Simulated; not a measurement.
How far is PAW off for VSe₂?

```xyz
3
Lattice="3.3550 0.0000 0.0000 -1.6775 2.9055 0.0000 0.0000 0.0000 6.1340" Properties=species:S:1:pos:R:3 pbc="T T T"
V     0.0000    0.0000    0.0000
Se    0.0000    1.9370    1.5335
Se    1.6775    0.9685    4.6005
```

Atom numbers follow the list: V1, Se2, Se3.

The conventional cell has a = 3.355 Å, b = 3.355 Å, c = 6.134 Å, α = 90.00°, β = 90.00°, γ = 120.00°. V (atom 1) is surrounded by 6 Se at 2.47 Å. Se (atom 2) is surrounded by 3 V at 2.47 Å.

The cell is COD entry 1538289, as deposited and not checked against the literature; nothing was relaxed. It differs from other determinations.

The magnetic state is the one reached from the start moments; no search over orders was made, so it needn't be the ground state.

Methods: DFT, PBE, PAW with the program's default frozen-core files, scalar-relativistic; DFT, PBE, all-electron PAW with datasets made for the crystal, scalar-relativistic; DFT, PBE, all-electron LAPW, scalar-relativistic.

For PAW: a Γ-centred 14×14×7 k mesh, Fermi–Dirac smearing of 0.05 eV, cutoff 420 eV, spin-polarised from start moments V1 1.5 μB. The crystal-made all-electron datasets (AE datasets) take a cutoff of 360 eV at this cell. LAPW targets a basis error of 0.5 meV/atom. The runs share mesh, smearing and spin set-up. Plane-wave (PAW) pressures include the program's estimate of the Pulay term.

Stress and pressure are positive in compression.

Levels count from the Fermi level.

| quantity | PAW | AE datasets | LAPW |
| --- | --- | --- | --- |
| pressure (GPa) | 2.76 | 2.78 | 2.78 |
| stress xx (GPa) | 1.82 | 1.85 | 1.85 |
| stress zz (GPa) | 4.65 | 4.65 | 4.65 |
| force on Se2, z (eV/Å) | 0.351 | 0.351 | 0.350 |
| moment of the cell (μB) | 0.613 | 0.624 | 0.624 |
| highest filled spin-up level at L (eV) | -0.987 | -0.987 | -0.987 |
| lowest empty spin-up level at L (eV) | 0.406 | 0.401 | 0.401 |
| highest filled spin-up level at Γ (eV) | -0.362 | -0.365 | -0.365 |
| lowest empty spin-up level at Γ (eV) | 0.814 | 0.814 | 0.814 |

PAW's pressure differs from the LAPW value by -0.02 GPa.

Run times: 3 timed runs behind this (inputs of 3 atoms) took 74 s to 5.9 min of wall time each, on one thread of Arm Neoverse V1. Launch command: `dft run input.yaml --threads 1 --pin off --max-ram 6144MiB --backend cpu --events-out ev --progress --plain --runs-dir out`. The hosts were shared with other jobs. The program was a development build.
